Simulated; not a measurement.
Crystal: LuSb.

```
CELL_PARAMETERS angstrom
0.00000 3.03933 3.03933
3.03933 0.00000 3.03933
3.03933 3.03933 0.00000
ATOMIC_POSITIONS crystal
Lu 0.00000 0.00000 0.00000
Sb 0.50000 0.50000 0.50000
```

The cell is a database's computed one.

Base run:

* Program: an electronic-structure code
* Functional: PBEsol
* Potentials or basis: all-electron LAPW, scalar-relativistic
* Cutoff: 221 eV (chosen from the basis error)
* Basis error allowed: 0.001 eV/atom
* k mesh: 8 × 8 × 8
* Occupations: fermi-dirac, width 0.05 eV
* Spin: no spin polarisation

Its results: pressure -2.5 GPa.

Question: After a change of settings the same cell gave: pressure 3.7 GPa. Which change was it?
A. functional from PBEsol to LDA
B. functional from PBEsol to BLYP
C. functional from PBEsol to r2SCAN
D. functional from PBEsol to PBE; occupations from fermi-dirac, width 0.05 eV to gaussian, width 0.024 eV

Answer: B.

BLYP binds less tightly than PBEsol, so the same cell stands under more pressure.

Timing: 6 timed runs behind this (inputs of 2 atoms) took 5.8 to 26 s of wall time each (median 12 s), on one thread of Arm Neoverse V1 or Intel Xeon 6975P-C (Granite Rapids). The hosts were shared, so the times are rough. The program was a development build.
